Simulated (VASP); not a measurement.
Wanted: the native input for a VASP 6.6.1 run.

* Task: single point
* Functional: PBE
* Potentials or basis: VASP PAW PBE potentials, release 64 (Th, Te)
* Cutoff: 520 eV
* k mesh: 11 × 11 × 11
* Occupations: fermi-dirac, width 0.05 eV
* Spin: no spin polarisation
* Dipole correction: no
* Further INCAR settings: ALGO = Normal; EDIFF = 1e-06; NBANDS = 16

The structure of ThTe lies in POSCAR:

```
ThTe
1.0
    3.9020582714      0.0000000000      0.0000000000
    0.0000000000      3.9020582714      0.0000000000
    0.0000000000      0.0000000000      3.9020582714
Th Te
1 1
Direct
    0.0000000000      0.0000000000      0.0000000000
    0.5000000000      0.5000000000      0.5000000000
```

The cell isn't the ideal one: volume scaled by 1.06.

These files were run (other wordings do the same):

INCAR

```
SYSTEM = ThTe
PREC = Accurate
ENCUT = 520
EDIFF = 1E-6
ISMEAR = -1
SIGMA = 0.05
LREAL = .False.
LASPH = .True.
NELM = 100
ALGO = Normal
ISIF = 2
LWAVE = .False.
LCHARG = .False.
GGA = PE
NBANDS = 16
```

KPOINTS

```
Automatic mesh
0
Gamma
  11 11 11
  0 0 0
```

Potentials or basis: VASP PAW PBE potentials, release 64 (Th, Te).

Launch:

```bash
$ cat potpaw_PBE.64/Th/POTCAR potpaw_PBE.64/Te/POTCAR > POTCAR
$ mpirun -np 1 vasp_std > vasp.out
```

Results of the run:

| Item | Value |
| --- | --- |
| Pressure | -2.9 GPa |
| Band gap on the k mesh | none (metal or under the smearing width) |

Caveat: spin-orbit coupling is left out, which moves the levels of the heavy elements.

Wall time 35 s on 1 thread of Intel(R) Xeon(R) Platinum 8488C (Sapphire Rapids) (shared host), peak memory 0.22 GiB.
